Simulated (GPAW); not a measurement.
WS2 (Tungstenite):

```
W S
1.0
     3.18000    0.00000    0.00000
    -1.59000    2.75396    0.00000
     0.00000    0.00000   12.50000
W S
2 4
Direct
  0.66667 0.33333 0.75000
  0.33333 0.66667 0.25000
  0.66667 0.33333 0.37500
  0.33333 0.66667 0.87500
  0.66667 0.33333 0.12500
  0.33333 0.66667 0.62500
```

* Program: GPAW 26.7.0
* Task: relaxation of cell and atoms
* Functional: RPBE
* Potentials or basis: the program's PAW data sets (release 1.2.1) made for this functional
* Cutoff: 600 eV
* Basis: pw
* k mesh: 6 × 6 × 2
* Occupations: fermi-dirac, width 0.05 eV
* Spin: no spin polarisation

At the start: pressure 5.2 GPa; volume 18.24 Å³/atom.

Where does the relaxation end?

Over 15 steps the energy falls by 46.3 meV/atom and the volume is 23.16 Å³/atom (+26.9 %); space group P6_3/mmc (No. 194, to 0.05 Å).

Step by step:
| step | energy change (eV) | largest force (eV/Å) | pressure (GPa) | volume (Å³) |
| --- | --- | --- | --- | --- |
| 1 | 0.0000 | 0.2673 | 5.24 | 109.47 |
| 2 | -0.0172 | 0.1048 | 4.13 | 109.94 |
| 3 | -0.0412 | 0.2613 | 1.45 | 111.36 |
| 4 | -0.0482 | 0.3123 | 0.86 | 111.93 |
| 5 | -0.0776 | 0.3688 | -0.94 | 114.76 |
| 6 | -0.0964 | 0.2499 | -1.37 | 116.87 |
| 7 | -0.1077 | 0.0531 | -0.94 | 118.12 |
| 8 | -0.1140 | 0.0710 | -0.39 | 118.45 |
| 9 | -0.1263 | 0.2350 | 0.54 | 118.90 |
| 10 | -0.1486 | 0.3948 | 1.63 | 119.97 |
| 11 | -0.1874 | 0.4779 | 2.54 | 122.59 |
| 12 | -0.2249 | 0.3819 | 2.35 | 125.95 |
| 13 | -0.2546 | 0.2014 | 1.47 | 130.02 |
| 14 | -0.2713 | 0.0566 | 0.54 | 134.68 |
| 15 | -0.2777 | 0.0083 | 0.09 | 138.96 |

Final structure:
```xyz
6
Lattice="3.2104 0.0000 0.0000 -1.6052 2.7803 0.0000 0.0000 0.0000 15.5677" Properties=species:S:1:pos:R:3 pbc="T T T"
W     1.6052    0.9268   11.6758
W     0.0000    1.8535    3.8920
S     1.6052    0.9268    5.4665
S     0.0000    1.8535   13.2503
S     1.6052    0.9268    2.3174
S     0.0000    1.8535   10.1012
```

Caveat: the k mesh is coarse; the real-space grid changes only in steps as the cell moves; the volume moved by over 15 % at a fixed basis, so the end points are rough; this functional lacks dispersion, which binds the layers, so the pressure and a relaxed spacing across them are unreliable, and here the layers came unbound; the volume moved by +27 % from the deposited cell, more than functionals usually miss.

Timing: a run of the RPBE cell relaxation behind this (6 atoms in its input) took 15 min on one thread of Arm Neoverse V1. The host was shared with other jobs.
